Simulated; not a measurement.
A 4-atom cell of MgTe (P6_3/mmc) from a materials database was relaxed with 3 functionals, cell and atoms free, the symmetry of the start kept (meshes: PBE 6×6×4, r2SCAN 6×6×4, PBEsol 6×6×4). Calculated for a static, non-magnetic cell.

The PBE result:
```cif
data_structure
_symmetry_space_group_name_H-M 'P6_3/mmc'
_symmetry_Int_Tables_number 194
_cell_length_a 4.2344
_cell_length_b 4.2344
_cell_length_c 6.8785
_cell_angle_alpha 90.000
_cell_angle_beta 90.000
_cell_angle_gamma 120.000
_cell_volume 106.81
loop_
_atom_site_label
_atom_site_type_symbol
_atom_site_symmetry_multiplicity
_atom_site_Wyckoff_symbol
_atom_site_fract_x
_atom_site_fract_y
_atom_site_fract_z
_atom_site_occupancy
Mg1 Mg 2 a 0.00000 0.00000 0.50000 1
Te1 Te 2 c 0.33333 0.66667 0.25000 1
```

Space group P6_3/mmc (No. 194), hexagonal; conventional cell a = 4.234 Å, c = 6.878 Å, 26.70 Å³ an atom. Around Mg lie 6 Te at 2.99 Å; around Te lie 6 Mg at 2.99 Å.

Task: Order the functionals by the relaxed volume, smallest first.
A. PBE
B. PBEsol
C. r2SCAN

Result: B (25.80 Å³/atom), C (26.33 Å³/atom), A (26.70 Å³/atom).

Task: What lattice does PBEsol give?

Result: a = 4.183 Å, c = 6.808 Å; the volume differs by -3.4 % from PBE's. Mg has 6 Te at 2.95 Å; Te has 6 Mg at 2.95 Å.

Task: What lattice does r2SCAN give?

Result: a = 4.210 Å, c = 6.861 Å; the volume differs by -1.4 % from PBE's. Around Mg lie 6 Te at 2.98 Å; around Te lie 6 Mg at 2.98 Å.

Task: Held at the r2SCAN cell, what mean stress does PBE find, and does its sign point to its own minimum?

Result: Yes. PBE +0.64 GPa, and its relaxed volume is +1.4 % from r2SCAN's. Compression counts positive, so a positive stress asks for a larger cell.

Wall-clock times with 4 atoms in the input: PBE relaxation, 5.1 s; PBEsol relaxation, 5.3 s; PBE band structure, 7.5 s; r2SCAN relaxation, 14 s. They ran on 2 threads of Arm Neoverse V2. Launch command: `dft run input.yaml --threads 2 --pin off --max-ram 2211MiB --backend cpu --events-out ev --progress --plain --runs-dir out`. This isn't a like-for-like benchmark. The hosts were shared with other jobs. The program was a development build.
